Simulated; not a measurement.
# LiGaO2 (Pna2_1): the volume at zero pressure, part 3 of 4

Aim: the volume at which the pressure of LiGaO2 (Pna2_1) vanishes.

DFT r²SCAN, scalar-relativistic, plane waves, PAW. The steps go on from the part before.

## Step 4: Next volume, run 3

The input, input.yaml:

```yaml
crystal:
  lattice:
    - [5.4110827607, 0.0, 0.0]
    - [0.0, 6.3974227946, 0.0]
    - [0.0, 0.0, 5.0414968882]
  atoms:
    - { symbol: Li, position: [0.4175064424, 0.1244680446, 0.5001022899] }
    - { symbol: Li, position: [0.5824935576, 0.8755319554, 0.0001022899] }
    - { symbol: Li, position: [0.0824935576, 0.6244680446, 0.0001022899] }
    - { symbol: Li, position: [0.9175064424, 0.3755319554, 0.5001022899] }
    - { symbol: Ga, position: [0.0801987332, 0.1261601271, 0.0046541499] }
    - { symbol: Ga, position: [0.9198012668, 0.8738398729, 0.5046541499] }
    - { symbol: Ga, position: [0.4198012668, 0.6261601271, 0.5046541499] }
    - { symbol: Ga, position: [0.5801987332, 0.3738398729, 0.0046541499] }
    - { symbol: O, position: [0.0673692871, 0.1107679787, 0.370589227] }
    - { symbol: O, position: [0.9326307129, 0.8892320213, 0.870589227] }
    - { symbol: O, position: [0.4326307129, 0.6107679787, 0.870589227] }
    - { symbol: O, position: [0.5673692871, 0.3892320213, 0.370589227] }
    - { symbol: O, position: [0.4050512396, 0.1403523184, 0.8978543332] }
    - { symbol: O, position: [0.5949487604, 0.8596476816, 0.3978543332] }
    - { symbol: O, position: [0.0949487604, 0.6403523184, 0.3978543332] }
    - { symbol: O, position: [0.9050512396, 0.3596476816, 0.8978543332] }
basis:
  ecutwfc: 500
  ecutrho_ratio: 4
kpoints:
  mp_grid: { grid: [4, 4, 4] }
hamiltonian:
  xc: r2scan
scf:
  occupations: { method: gaussian, width: 0.05 }
output:
  forces: true
  stress: true
  eigenvalues: true
relax:
  f_tol: 0.01
  max_steps: 40
  cell: { stress_tol: 0.1, fix: [volume] }
```

Launch:

```bash
> dft run input.yaml --threads 4 --pin off --max-ram 10240MiB --backend cpu --events-out ev --progress --plain --runs-dir out
```

What it wrote:

```text
Warning: RAYON_NUM_THREADS=4 ignored (pool sized by the plan → 4); use --threads N
Engine: dft, x86_64-unknown-linux-gnu
Pseudopotentials: kind: paw
Pseudopotential: Li, paw, valence charge 3, recommended cutoff 500 eV (meta_gga), Li.paw
Pseudopotential: Ga, paw, valence charge 13, recommended cutoff 500 eV (meta_gga), Ga.paw
Pseudopotential: O, paw, valence charge 6, recommended cutoff 500 eV (meta_gga), O.paw
Functional definition: r2SCAN
  parameter k0 = 0.174
  parameter k1 = 0.065
  parameter a1 = 4.9479
  exchange = r2scan_x(k0 = k0, k1 = k1, a1 = a1)
  correlation = r2scan_c
Crystal: 16 atoms, lattice volume = 174.521 Å³
Basis set: ecut = 500 eV, 4427 PW (Γ), exchange–correlation on 160×192×160 points (64 copies of the dense FFT grid, shifted against one another)
Bands: 72, of which v1, the nominal top of the filled ones, is band 56 counted from 1 (55 counted from 0)
Symmetry: 4 space group operations
Space group: Pna21 (ITA 33), of the structure as read, at distance tolerance 5.6e-5 Å
k-points: 27 of 64 (time reversal used)
Non-local potential: Li, projectors of the file, l = 0: 3, l = 1: 2, l = 2: 1
Non-local potential: Ga, projectors of the file, l = 0: 2, l = 1: 2, l = 2: 3, l = 3: 1
Non-local potential: O, projectors of the file, l = 0: 2, l = 1: 2, l = 2: 1
PAW form: soft (Blöchl's): semilocal exchange-correlation on the pseudo side does not see the compensation charge
PAW frozen core: Ga, regenerated for the run's functional (the file was generated under x = pbe(κ = 0.804, μ = 0.2195149727645171), c = pbe(β = 0.06672455060314922))
PAW frozen core: O, regenerated for the run's functional (the file was generated under x = pbe(κ = 0.804, μ = 0.2195149727645171), c = pbe(β = 0.06672455060314922))
PAW one-centre angular grid: Li, 302 points (default); XC on 327 of its mesh's 2665 points in the sphere
PAW one-centre angular grid: Ga, 590 points (default); XC on 160 Gauss nodes
PAW one-centre angular grid: O, 302 points (default); XC on 160 Gauss nodes
Initial density: superposition of atomic densities (neutral atoms: chi_scale 0, normalization atom), corrected by the library's trained network
Initial wavefunctions: pseudopotential atomic-orbital guess
Functional: x = r2scan, c = r2scan; τ floored in thin density (d = 2e-4 eV/Å³)
SCF iter   1: F=—  HF=-20544.642543 eV  |F-HF|=—  |Δ(HF+E_count)|=         —  Δρ=1.07e-2  dr2=9.66e-2  dr2_τ=5.18e-1  ethr=1.77e-3  ⟨swp⟩=5.6  Hψ=7943  notcnv=0  defer=88
preconditioner: auto → Resta (q_TF=auto, 2.534 Å⁻¹)  ε∞=3.4  [insulator: Δε(μ)=4.046 eV  Ē_g=18.393 eV  σ=0.050 eV  W_gap=1.00  n_scr=44 (ndim 8)  ℏωp=28.7 eV  f_vac=0.047  D(μ)=0.00/eV (n_scr^D=0)  ε∞_Penn≈3.4]
SCF iter   2: F=—  HF=-20544.916671 eV  |F-HF|=—  |Δ(HF+E_count)|=   2.74e-1  Δρ=5.11e-3  dr2=2.49e-2  dr2_τ=1.25e-3  ethr=8.62e-5  ⟨swp⟩=3.0  Hψ=3896  notcnv=0  defer=257
SCF iter   3: F=—  HF=-20544.916933 eV  |F-HF|=—  |Δ(HF+E_count)|=   2.61e-4  Δρ=2.79e-3  dr2=4.84e-3  dr2_τ=4.50e-4  ethr=2.22e-5  ⟨swp⟩=3.0  Hψ=3193  notcnv=0  defer=257
SCF iter   4: F=—  HF=-20544.916726 eV  |F-HF|=—  |Δ(HF+E_count)|=   2.07e-4  Δρ=4.21e-4  dr2=3.26e-4  dr2_τ=8.99e-5  ethr=4.32e-6  ⟨swp⟩=3.0  Hψ=3665  notcnv=0  defer=257
SCF iter   5: F=—  HF=-20544.916721 eV  |F-HF|=—  |Δ(HF+E_count)|=   4.55e-6  Δρ=1.48e-4  dr2=1.64e-5  dr2_τ=2.83e-6  ethr=2.91e-7  ⟨swp⟩=2.0  Hψ=3041  notcnv=0  defer=257
SCF iter   6: F=—  HF=-20544.916730 eV  |F-HF|=—  |Δ(HF+E_count)|=   8.22e-6  Δρ=3.99e-5  dr2=3.13e-6  dr2_τ=1.59e-7  ethr=1.46e-8  ⟨swp⟩=3.0  Hψ=3199  notcnv=0  defer=257
SCF iter   7: F=—  HF=-20544.916729 eV  |F-HF|=—  |Δ(HF+E_count)|=   2.22e-7  Δρ=1.08e-5  dr2=1.88e-7  dr2_τ=1.82e-8  ethr=2.80e-9  ⟨swp⟩=2.0  Hψ=2796  notcnv=0  defer=257
SCF iter   8: F=-20544.916729 eV  HF=-20544.916729 eV  |F-HF|=1.14e-8  |Δ(HF+E_count)|=   1.57e-8  Δρ=4.09e-6  dr2=2.44e-8  dr2_τ=3.52e-9  ethr=8.93e-11  ⟨swp⟩=11.1  Hψ=8384  notcnv=0
SCF 1 converged in 8 iterations: F = -20544.916729 eV  dr2 = 2.44e-8
relax step   1: F+E_penalty+E_count = -20544.91672947 eV  Δ(F+E_penalty+E_count) = +0.000e0 eV  max|allowed force component| = 1.774e-1 eV/Å  Δτ_max = 0.0000 Å  P = -0.283 GPa  Ω = 174.521 Å³  fix = [volume]  reactions: volume -0.283 GPa  (8 SCF iters, dr2 threshold 1.00e-7 eV, accepted)
Basis set: ecut = 500 eV, 4423 PW (Γ), exchange–correlation on 160×192×160 points (64 copies of the dense FFT grid, shifted against one another)
Initial density: handed on by an earlier stage of this run
Initial wavefunctions: those handed on with the density
iter 1 solved again at ethr=2.37e-6 eV; its pass at ethr=3.10e-3 eV (dr2=2.65e-3 eV) is discarded
SCF iter   1: F=—  HF=-20544.929113 eV  |F-HF|=—  |Δ(HF+E_count)|=         —  Δρ=1.97e-3  dr2=2.69e-3  dr2_τ=2.42e-2  ethr=2.37e-6  ⟨swp⟩=2.0  Hψ=6744  notcnv=0
preconditioner: auto → Resta (q_TF=auto, 2.534 Å⁻¹)  ε∞=3.5  [insulator: Δε(μ)=3.958 eV  Ē_g=18.211 eV  σ=0.050 eV  W_gap=1.00  n_scr=44 (ndim 8)  ℏωp=28.7 eV  f_vac=0.051  D(μ)=0.00/eV (n_scr^D=0)  ε∞_Penn≈3.5]
SCF iter   2: F=—  HF=-20544.928635 eV  |F-HF|=—  |Δ(HF+E_count)|=   4.78e-4  Δρ=9.04e-4  dr2=5.81e-4  dr2_τ=2.99e-5  ethr=2.37e-6  ⟨swp⟩=2.0  Hψ=3780  notcnv=0
SCF iter   3: F=—  HF=-20544.928592 eV  |F-HF|=—  |Δ(HF+E_count)|=   4.25e-5  Δρ=1.65e-4  dr2=3.64e-5  dr2_τ=5.75e-6  ethr=5.19e-7  ⟨swp⟩=2.1  Hψ=2982  notcnv=0
SCF iter   4: F=—  HF=-20544.928609 eV  |F-HF|=—  |Δ(HF+E_count)|=   1.65e-5  Δρ=6.15e-5  dr2=5.48e-6  dr2_τ=3.50e-7  ethr=3.25e-8  ⟨swp⟩=2.0  Hψ=3140  notcnv=0
SCF iter   5: F=-20544.928608 eV  HF=-20544.928609 eV  |F-HF|=1.34e-6  |Δ(HF+E_count)|=   3.71e-7  Δρ=2.90e-5  dr2=1.39e-6  dr2_τ=1.48e-7  ethr=1.43e-9  ⟨swp⟩=7.1  Hψ=8745  notcnv=0
SCF 2 converged in 5 iterations: F = -20544.928608 eV  dr2 = 1.39e-6
relax step   2: F+E_penalty+E_count = -20544.92860776 eV  Δ(F+E_penalty+E_count) = -1.188e-2 eV  max|allowed force component| = 1.001e-1 eV/Å  Δτ_max = 0.0093 Å  P = -0.879 GPa  Ω = 174.521 Å³  energy of the carried Pulay correction = +1.035e-15 eV  fix = [volume]  reactions: volume -0.879 GPa  (5 SCF iters, dr2 threshold 1.60e-6 eV, accepted)
iter 1 solved again at ethr=2.43e-6 eV; its pass at ethr=3.10e-3 eV (dr2=2.72e-3 eV) is discarded
SCF iter   1: F=—  HF=-20544.934467 eV  |F-HF|=—  |Δ(HF+E_count)|=         —  Δρ=1.84e-3  dr2=2.78e-3  dr2_τ=3.10e-2  ethr=2.43e-6  ⟨swp⟩=2.0  Hψ=6879  notcnv=0
preconditioner: auto → Resta (q_TF=auto, 2.534 Å⁻¹)  ε∞=3.5  [insulator: Δε(μ)=3.919 eV  Ē_g=18.186 eV  σ=0.050 eV  W_gap=1.00  n_scr=44 (ndim 8)  ℏωp=28.7 eV  f_vac=0.050  D(μ)=0.00/eV (n_scr^D=0)  ε∞_Penn≈3.5]
SCF iter   2: F=—  HF=-20544.933714 eV  |F-HF|=—  |Δ(HF+E_count)|=   7.53e-4  Δρ=8.22e-4  dr2=6.11e-4  dr2_τ=3.46e-5  ethr=2.43e-6  ⟨swp⟩=2.0  Hψ=3780  notcnv=0
SCF iter   3: F=—  HF=-20544.933624 eV  |F-HF|=—  |Δ(HF+E_count)|=   8.96e-5  Δρ=1.79e-4  dr2=5.04e-5  dr2_τ=6.12e-6  ethr=5.45e-7  ⟨swp⟩=2.0  Hψ=3105  notcnv=0
SCF iter   4: F=—  HF=-20544.933637 eV  |F-HF|=—  |Δ(HF+E_count)|=   1.27e-5  Δρ=6.40e-5  dr2=5.97e-6  dr2_τ=3.12e-7  ethr=4.50e-8  ⟨swp⟩=2.0  Hψ=3132  notcnv=0
SCF iter   5: F=—  HF=-20544.933637 eV  |F-HF|=—  |Δ(HF+E_count)|=   3.90e-7  Δρ=3.08e-5  dr2=1.54e-6  dr2_τ=1.28e-7  ethr=5.33e-9  ⟨swp⟩=2.0  Hψ=3161  notcnv=0
SCF iter   6: F=-20544.933636 eV  HF=-20544.933636 eV  |F-HF|=3.08e-8  |Δ(HF+E_count)|=   3.91e-7  Δρ=8.01e-6  dr2=7.73e-8  dr2_τ=9.61e-9  ethr=5.59e-10  ⟨swp⟩=6.7  Hψ=8480  notcnv=0
SCF 3 converged in 6 iterations: F = -20544.933636 eV  dr2 = 7.73e-8
relax step   3: F+E_penalty+E_count = -20544.93363620 eV  Δ(F+E_penalty+E_count) = -5.028e-3 eV  max|allowed force component| = 6.305e-3 eV/Å  Δτ_max = 0.0100 Å  P = -1.568 GPa  Ω = 174.521 Å³  energy of the carried Pulay correction = -1.669e-17 eV  fix = [volume]  reactions: volume -1.568 GPa  (6 SCF iters, dr2 threshold 6.26e-7 eV, accepted)
Initial wavefunctions: pseudopotential atomic-orbital guess (no wavefunctions were taken with the density)
iter 1 solved again at ethr=1.54e-9 eV; its pass at ethr=3.10e-3 eV (dr2=1.73e-6 eV) is discarded
SCF iter   1: F=—  HF=-20544.933645 eV  |F-HF|=—  |Δ(HF+E_count)|=         —  Δρ=2.07e-5  dr2=9.18e-8  dr2_τ=1.78e-8  ethr=1.54e-9  ⟨swp⟩=3.5  Hψ=14046  notcnv=0
preconditioner: auto → Resta (q_TF=auto, 2.534 Å⁻¹)  ε∞=3.5  [insulator: Δε(μ)=3.927 eV  Ē_g=18.192 eV  σ=0.050 eV  W_gap=1.00  n_scr=44 (ndim 8)  ℏωp=28.7 eV  f_vac=0.050  D(μ)=0.00/eV (n_scr^D=0)  ε∞_Penn≈3.5]
SCF iter   2: F=—  HF=-20544.933648 eV  |F-HF|=—  |Δ(HF+E_count)|=   2.43e-6  Δρ=1.05e-5  dr2=2.39e-8  dr2_τ=7.11e-8  ethr=8.19e-11  ⟨swp⟩=2.0  Hψ=2592  notcnv=0
SCF iter   3: F=—  HF=-20544.933648 eV  |F-HF|=—  |Δ(HF+E_count)|=   2.48e-7  Δρ=2.47e-6  dr2=5.82e-9  dr2_τ=2.48e-9  ethr=2.14e-11  ⟨swp⟩=3.0  Hψ=3456  notcnv=0
SCF iter   4: F=-20544.933648 eV  HF=-20544.933648 eV  |F-HF|=1.18e-9  |Δ(HF+E_count)|=   5.11e-9  Δρ=8.05e-7  dr2=2.94e-10  dr2_τ=3.70e-10  ethr=1.00e-12  ⟨swp⟩=4.1  Hψ=7496  notcnv=0
SCF 4 converged in 4 iterations: F = -20544.933648 eV  dr2 = 2.94e-10
relax step   4: F+E_penalty+E_count = -20544.93364778 eV  Δ(F+E_penalty+E_count) = -1.158e-5 eV  max|allowed force component| = 6.505e-3 eV/Å  Δτ_max = 0.0000 Å  P = -1.570 GPa  Ω = 174.521 Å³  fix = [volume]  reactions: volume -1.570 GPa  stress off target by 4.39e-2 GPa on what of the cell is left free  SCF on the basis re-selected at this cell (its energy is not comparable with the rows above)  (4 SCF iters)
basis re-selected at this cell: Δ(F+E_penalty+E_count) = -1.158e-5 eV, ΔP = -0.002 GPa vs the last step (what re-selecting the basis moved, of the pressure what is left beyond the Pulay correction that the steps carried, after the strain that the cell walked since its last selection, with what the two solves' SCF thresholds leave and, on support functions, any second-order correction that the steps lacked; it is no measure of the basis error at this ecutwfc). This SCF's stress stands 4.39e-2 GPa from its target on what of the cell is left free (relax.cell.stress_tol is 1.00e-1 GPa) and its largest allowed force component is 6.51e-3 eV/Å (relax.f_tol is 1.00e-2 eV/Å): within both
SCF converged after 4 iterations
Free energy (F): -20544.933648 eV
Harris-Foulkes:  -20544.933648 eV  (|F-HF|=1.18e-9)
Internal energy: -20544.933648 eV  (E = F + TS)
E sigma→0 (E₀):  -20544.933648 eV
Fermi energy:    6.174600 eV
--- Per-component energies (eV) ---
  E_band       = -741.281308
  E_kinetic    = 1965.428636
  E_local      = -11899.641057  (includes V_loc(G=0)·N_el)
  E_nonlocal   = 1986.456350
  E_hartree    = 5196.732995
  E_xc         = -876.733127
  E_vxc        = -1142.491890  (∫ρ·V_xc dr)
  E_paw        = -9416.420950  (= ΣΔE_a)
  E_vpaw       = -2115.822560  (= ΣTr[D̂ρ^β])
  E_aug_tail   = 0.007897  (compensation charges beyond the density's cutoff)
  E_vtau       = 71.314808  (kinetic-family band-sum trace: ∫τ·v_τ [+ j·A + Jᵃ·Aᵃ] dr)
  E_ewald      = -7497.896584
  E_core_change = -2.867807  (= ΣΔE_core)
  E_smearing   = -0.000000  (= −TS)
  E_closure    = 0.000000  (closes the sum)
  Σ components = -20544.933648   (vs F -20544.933648, Δ=0.00e0)
--- Forces (eV/Å), atoms counted from 1 ---
  atom   1  Li     0.00097283    -0.00174847     0.00144849
  atom   2  Li    -0.00097283     0.00174847     0.00144849
  atom   3  Li    -0.00097283    -0.00174847     0.00144849
  atom   4  Li     0.00097283     0.00174847     0.00144849
  atom   5  Ga    -0.00650519    -0.00191071     0.00031544
  atom   6  Ga     0.00650519     0.00191071     0.00031544
  atom   7  Ga     0.00650519    -0.00191071     0.00031544
  atom   8  Ga    -0.00650519     0.00191071     0.00031544
  atom   9  O      0.00060507    -0.00067700    -0.00062191
  atom  10  O     -0.00060507     0.00067700    -0.00062191
  atom  11  O     -0.00060507    -0.00067700    -0.00062191
  atom  12  O      0.00060507     0.00067700    -0.00062191
  atom  13  O      0.00440801    -0.00062000    -0.00101377
  atom  14  O     -0.00440801     0.00062000    -0.00101377
  atom  15  O     -0.00440801    -0.00062000    -0.00101377
  atom  16  O      0.00440801     0.00062000    -0.00101377
  max |Σ_I F_I| component: 5.13e-4 eV/Å
--- Stress (GPa, compression-positive) ---
       -1.525949       0.000000       0.000000
        0.000000      -1.595836       0.000000
        0.000000       0.000000      -1.587812
  P = ⅓ Tr σ = -1.5699 GPa (-15.699 kbar)
--- Band table (eV; the first three rows and the last of 27) ---
  k-point 0: bands = ["-38.9703", "-38.9636", "-38.9630", "-38.9566", "-14.0930", "-13.5697", "-13.5557", "-13.3317", "-13.3083", "-13.2543", "-13.2481", "-13.2192", "-8.3125", "-8.3078", "-8.3026", "-8.3014", "-8.2854", "-8.1496", "-8.1406", "-8.1379", "-8.0700", "-8.0696", "-8.0515", "-8.0116", "-8.0115", "-7.9842", "-7.9410", "-7.5936", "-7.5721", "-7.5468", "-7.5224", "-7.5185", "-1.4567", "-0.9541", "-0.2908", "0.6183", "0.7209", "0.7935", "1.0947", "1.3802", "1.6499", "2.0654", "2.1788", "2.7993", "2.8848", "2.9933", "3.0994", "3.1502", "3.1908", "3.2492", "3.6737", "3.6960", "3.7032", "4.1078", "4.1328", "4.2108", "8.1384", "11.5555", "11.9844", "13.0173", "13.2912", "13.5553", "13.9195", "13.9732", "14.0647", "14.6538", "15.1963", "16.1517", "16.3890", "16.5188", "16.7240", "17.5601"]
  k-point 1: bands = ["-38.9692", "-38.9641", "-38.9626", "-38.9576", "-14.0025", "-13.6052", "-13.5084", "-13.3246", "-13.3214", "-13.2720", "-13.2656", "-13.2540", "-8.3086", "-8.3083", "-8.3072", "-8.3004", "-8.2713", "-8.1372", "-8.1312", "-8.1267", "-8.0801", "-8.0622", "-8.0491", "-8.0245", "-8.0219", "-8.0008", "-7.9690", "-7.6423", "-7.6111", "-7.5801", "-7.5523", "-7.5499", "-1.5177", "-0.7295", "-0.5972", "0.5253", "0.9307", "1.0378", "1.0530", "1.8373", "1.8620", "1.9937", "2.3190", "2.5173", "2.7151", "3.0570", "3.1245", "3.2518", "3.3514", "3.4980", "3.5776", "3.6251", "3.7359", "3.7902", "4.0231", "4.0611", "8.9117", "11.2438", "11.7595", "12.7988", "13.1192", "13.3998", "13.7205", "13.7461", "14.3828", "14.7802", "15.0892", "16.0990", "16.1129", "16.1697", "16.4223", "16.8458"]
  k-point 2: bands = ["-38.9666", "-38.9666", "-38.9601", "-38.9601", "-13.7895", "-13.7895", "-13.3742", "-13.3742", "-13.3059", "-13.3059", "-13.2941", "-13.2941", "-8.3082", "-8.3082", "-8.3051", "-8.3051", "-8.1869", "-8.1869", "-8.1133", "-8.1133", "-8.0869", "-8.0869", "-8.0631", "-8.0631", "-8.0349", "-8.0349", "-7.8453", "-7.8453", "-7.6061", "-7.6061", "-7.5666", "-7.5666", "-1.3109", "-1.3109", "0.0037", "0.0037", "1.3011", "1.3011", "1.5260", "1.5260", "2.2233", "2.2233", "2.3056", "2.3056", "2.7581", "2.7581", "3.0893", "3.0893", "3.4669", "3.4669", "3.6254", "3.6254", "3.8536", "3.8536", "3.8905", "3.8905", "10.2954", "10.2954", "12.1090", "12.1090", "13.1578", "13.1578", "13.2745", "13.2745", "14.7555", "14.7555", "15.3967", "15.3967", "15.9083", "15.9083", "16.5879", "16.5879"]
  k-point 26: bands = ["-38.9634", "-38.9634", "-38.9634", "-38.9634", "-13.5688", "-13.5688", "-13.5599", "-13.5599", "-13.3240", "-13.3240", "-13.3120", "-13.3120", "-8.3132", "-8.3132", "-8.2606", "-8.2606", "-8.1429", "-8.1429", "-8.1310", "-8.1310", "-8.0699", "-8.0699", "-8.0484", "-8.0484", "-7.9910", "-7.9910", "-7.9788", "-7.9788", "-7.6618", "-7.6618", "-7.6252", "-7.6252", "-0.7322", "-0.7322", "-0.4249", "-0.4249", "1.4858", "1.4858", "1.8197", "1.8197", "2.3102", "2.3102", "2.5668", "2.5668", "2.7491", "2.7491", "2.8107", "2.8107", "3.1501", "3.1501", "3.4519", "3.4519", "3.7270", "3.7270", "3.7360", "3.7360", "11.5771", "11.5771", "11.6959", "11.6959", "12.6063", "12.6063", "12.7088", "12.7088", "14.8176", "14.8176", "15.0906", "15.0906", "16.8184", "16.8184", "16.8268", "16.8268"]
--- Relaxed structure (3 steps of the walk, 3 accepted, 1 SCFs on fresh bases) ---
  F+E_penalty+E_count = -20544.93364778 eV   max|allowed force component| = 6.505e-3 eV/Å   (the final SCF, on the basis selected at the relaxed cell)
  cell:  # Å, volume = 174.5214 Å³
    - [5.417634046469195, 0.0, 0.0]
    - [0.0, 6.392696286467556, 0.0]
    - [0.0, 0.0, 5.039123424096215]
  atoms:
    - { symbol: Li, position: [0.41760881519966475, 0.12450762634107006, 0.5000091264380763] }
    - { symbol: Li, position: [0.5823911848003354, 0.8754923736589298, 9.126438076274241e-6] }
    - { symbol: Li, position: [0.08239118480033532, 0.6245076263410702, 9.126438076274241e-6] }
    - { symbol: Li, position: [0.9176088151996649, 0.3754923736589299, 0.5000091264380763] }
    - { symbol: Ga, position: [0.08182492697842302, 0.12613793887532213, 0.004486705054310328] }
    - { symbol: Ga, position: [0.918175073021577, 0.8738620611246778, 0.5044867050543104] }
    - { symbol: Ga, position: [0.4181750730215771, 0.6261379388753222, 0.5044867050543104] }
    - { symbol: Ga, position: [0.581824926978423, 0.3738620611246778, 0.004486705054310328] }
    - { symbol: O, position: [0.06870197837711019, 0.11226182945786496, 0.372692718159766] }
    - { symbol: O, position: [0.9312980216228899, 0.8877381705421349, 0.8726927181597659] }
    - { symbol: O, position: [0.4312980216228899, 0.6122618294578649, 0.8726927181597659] }
    - { symbol: O, position: [0.5687019783771102, 0.3877381705421351, 0.372692718159766] }
    - { symbol: O, position: [0.4074302199446019, 0.13866939680959384, 0.8960114503478472] }
    - { symbol: O, position: [0.5925697800553983, 0.861330603190406, 0.3960114503478473] }
    - { symbol: O, position: [0.09256978005539825, 0.6386693968095938, 0.3960114503478473] }
    - { symbol: O, position: [0.9074302199446017, 0.3613306031904061, 0.8960114503478472] }
```

Run time: 2.2 min. Hardware: 4 threads of Intel Xeon at 2.50GHz (Skylake/Cascade Lake), shared host; peak memory 1.1 GiB.

Relaxation path:

```
step  energy from step 1 (meV/atom)  largest force component (eV/Å)  pressure (GPa)  volume (Å³/atom)
   1                            0.0                           0.177           -0.28            10.908
   2                           -0.7                           0.100           -0.88            10.908
   3                           -1.1                           0.006           -1.57            10.908
   4                           -1.1                           0.007           -1.57            10.908
```

Step 1 is the start. Step 4 repeats the geometry before it on a plane-wave basis chosen anew for the final cell, which leaves the energy as it was.

This gives: volume 10.908 Å³/atom, pressure -1.57 GPa, mesh gap 3.93 eV.

(Part 3 of 4 ends here.)
